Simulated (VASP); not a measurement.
Crystal: TaAl3.

```xyz
4
Lattice="-1.9206 1.9206 4.2701 1.9206 -1.9206 4.2701 1.9206 1.9206 -4.2701" Properties=species:S:1:pos:R:3 pbc="T T T"
Ta    0.0000    0.0000    4.2701
Al    1.9206    0.0000    2.1351
Al    0.0000    1.9206    2.1351
Al    0.0000    0.0000    0.0000
```

| Property | Result |
| --- | --- |
| Program | VASP 6.6.1 |
| Task | single point |
| Functional | r2SCAN |
| Potentials or basis | VASP PAW PBE potentials, release 64 (Ta_pv, Al) |
| Cutoff | 900 eV |
| k mesh | 8 × 8 × 8 |
| Occupations | fermi-dirac, width 0.05 eV |
| Spin | no spin polarisation |

On this cell: pressure -1.2 GPa; largest force under 0.003 eV/Å; band gap on the k mesh none (metal or under the smearing width).

The same run follows on a disturbed copy (grid = ENCUT=900 k=8x8x8 ISMEAR=-1 SIGMA=0.05 PREC=Accurate EDIFF=1e-08 LREAL=False ADDGRID=False LASPH=True; atoms moved at random, drawn with an rms of 0.1 Å):

```
CELL_PARAMETERS angstrom
-1.92060 1.92060 4.27010
1.92060 -1.92060 4.27010
1.92060 1.92060 -4.27010
ATOMIC_POSITIONS crystal
Ta 0.49796 0.48989 0.99385
Al 0.25121 0.73090 0.48739
Al 0.71101 0.23930 0.46327
Al 0.96671 0.02108 0.01667
```

Q: What does the disturbed cell give?

A: The energy (extrapolated to zero smearing) moves by +65.1 meV/atom; pressure 0.5 GPa; largest force 1.889 eV/Å; band gap on the k mesh none (metal or under the smearing width).

Forces on the atoms (eV/Å):
```
Ta   1.276 -0.958 -0.009
Al   0.462 -0.842 -0.202
Al  -0.044  1.017 -0.077
Al  -1.694  0.783  0.289
```

Stress tensor (GPa, compression positive):
```
 0.95 -1.48  0.00
-1.48  1.40  0.81
 0.00  0.81 -0.75
```

Caveats: the PAW data sets were made with another functional, which shifts forces and pressure a little.

Time and hardware: of two timed runs behind this (r2SCAN single point; inputs of 4 atoms), the shorter took 6.6 min of wall time and the longer 27 min, on one MPI rank of Intel Xeon 6975P-C (Granite Rapids). Launch command: `mpirun -np 1 vasp_std > vasp.out`. The hosts were shared, so the times are rough.
